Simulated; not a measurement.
NbC (Niobocarbide):

```
Nb C
1.0
     0.00000    2.23455    2.23455
     2.23455    0.00000    2.23455
     2.23455    2.23455    0.00000
Nb C
1 1
Direct
  0.00000 0.00000 0.00000
  0.50000 0.50000 0.50000
```

```yaml
Program: an electronic-structure code
Task: relaxation of cell and atoms
Functional: RPBE
Dispersion: D3(BJ)
Potentials_or_basis: built-in PAW
Cutoff: "420 eV (not typed: the program's choice for these potentials)"
k_mesh: 10 × 10 × 10
Occupations: fermi-dirac, width 0.05 eV
Spin: no spin polarisation
```

At the start: volume 11.16 Å³/atom.

**Question.** Where does the relaxation end?

**Answer.** It ends after 8 steps and the volume is 9.97 Å³/atom (-10.7 %); space group Fm-3m (No. 225, to 0.05 Å).

The path:
```csv
step,energy change (eV),largest force (eV/Å),volume (Å³)
1,0.0000,0.0000,22.32
2,-0.2673,0.0000,19.21
3,-0.3021,0.0000,20.08
4,-0.3035,0.0000,19.95
5,-0.3035,0.0000,19.94
6,-0.3010,0.0000,19.94
7,-0.3010,0.0000,19.94
8,-0.3010,0.0000,19.94
```

Final structure:
```cif
data_structure
_symmetry_space_group_name_H-M 'P 1'
_symmetry_Int_Tables_number 1
_cell_length_a 3.0437
_cell_length_b 3.0437
_cell_length_c 3.0437
_cell_angle_alpha 60.000
_cell_angle_beta 60.000
_cell_angle_gamma 60.000
_cell_volume 19.94
loop_
_atom_site_label
_atom_site_type_symbol
_atom_site_fract_x
_atom_site_fract_y
_atom_site_fract_z
_atom_site_occupancy
Nb1 Nb 0.00000 0.00000 0.00000 1
C1 C 0.50000 0.50000 0.50000 1
```

Caveat: the plane-wave basis is chosen anew once the cell has moved, so the energies of steps on either side of that aren't comparable; the volume moved by -11 % from the deposited cell, more than functionals usually miss; the PAW data sets come from PBE, with cores solved anew for the run's functional, which leaves a small shift of forces and pressure.

The RPBE+D3(BJ) cell relaxation behind this (2 atoms in its input) took 4.4 s of wall time on 2 threads of Arm Neoverse V1, with a peak memory of 0.3 GiB. The command was `dft run input.yaml --threads 2 --pin off --max-ram 5632MiB --backend cpu --events-out ev --progress --plain --runs-dir out`. The host was shared, so the time is rough. The program was a development build.
